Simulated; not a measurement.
This input for Li₃Sb was spoiled on purpose:

```yaml
crystal:
  lattice:
    - [0.0, 3.2706625061, 3.2706625061]
    - [3.2706625061, 0.0, 3.2706625061]
    - [3.2706625061, 3.2706625061, 0.0]
  atoms:
    - { symbol: Li, position: [0.5, 0.5, 0.5] }
    - { symbol: Li, position: [0.25, 0.25, 0.25] }
    - { symbol: Li, position: [0.75, 0.75, 0.75] }
    - { symbol: Sb, position: [0.0, 0.0, 0.0] }
basis:
  ecutwfc: 500
  ecutrho_ratio: 4
kpoints:
  mp_grid: { grid: [1, 1, 1] }
hamiltonian:
  xc: r2scan
scf:
  occupations: { method: gaussian, width: 0.05 }
  max_iter: 50
output:
  forces: true
  stress: true
```

Launched as:
```sh
dft run input.yaml --threads 4 --pin off --max-ram 7168MiB --backend cpu --events-out ev --progress --plain --runs-dir out
```

What is wrong with it?

One k-point for a small cell. Against the sound input: kpoints.mp_grid.grid: [10, 10, 10] → [1, 1, 1] (the cap on iterations is only a precaution).

What the program printed:

SCF trace (energy estimate counted from the last row):
```tsv
iteration	ΔE (eV)	density residual (eV)
1	0.249	2.52e0
2	0.062	1.75e-1
3	0.019	3.43e-2
4	5.9e-04	3.61e-4
5	-7.0e-06	6.91e-6
6	0.000	2.15e-7
7	0.000	3.80e-9
```

```
SCF 1 converged in 7 iterations: F = -7106.330736 eV  dr2 = 3.80e-9
SCF converged after 7 iterations
Free energy (F): -7106.330736 eV
E sigma→0 (E₀):  -7106.330736 eV
Fermi energy:    7.726092 eV
--- Forces (eV/Å), atoms counted from 1 ---
  atom   1  Li     0.00000000     0.00000000     0.00000000
  atom   2  Li     0.00000000     0.00000000     0.00000000
  atom   3  Li     0.00000000     0.00000000     0.00000000
  atom   4  Sb     0.00000000     0.00000000     0.00000000
--- Stress (GPa, compression-positive) ---
       22.752709       0.000000       0.000000
        0.000000      22.752709       0.000000
        0.000000       0.000000      22.752709
  P = ⅓ Tr σ = 22.7527 GPa (227.527 kbar)
```

The run converged all the same; its pressure of 23 GPa shows the fault against the sound run's. Its energy lies 2781 meV/atom from the sound one. Cost: 0.59 s on 4 threads of Arm Neoverse V2, on a shared host, peak memory 0.47 GiB. The run before the change (r²SCAN, 500 eV, 10×10×10 mesh) gave:

```tsv
run	P (GPa)	gap on the mesh (eV)	cell moment (μB)	largest force component (eV/Å)
sound	0.0	1.11	–	0.000
spoiled	22.8	2.94	–	0.000
```

The chain of runs began from a cell as deposited in COD, expanded in volume.

Of that run: Semilocal functionals underestimate band gaps, commonly by a third or more.
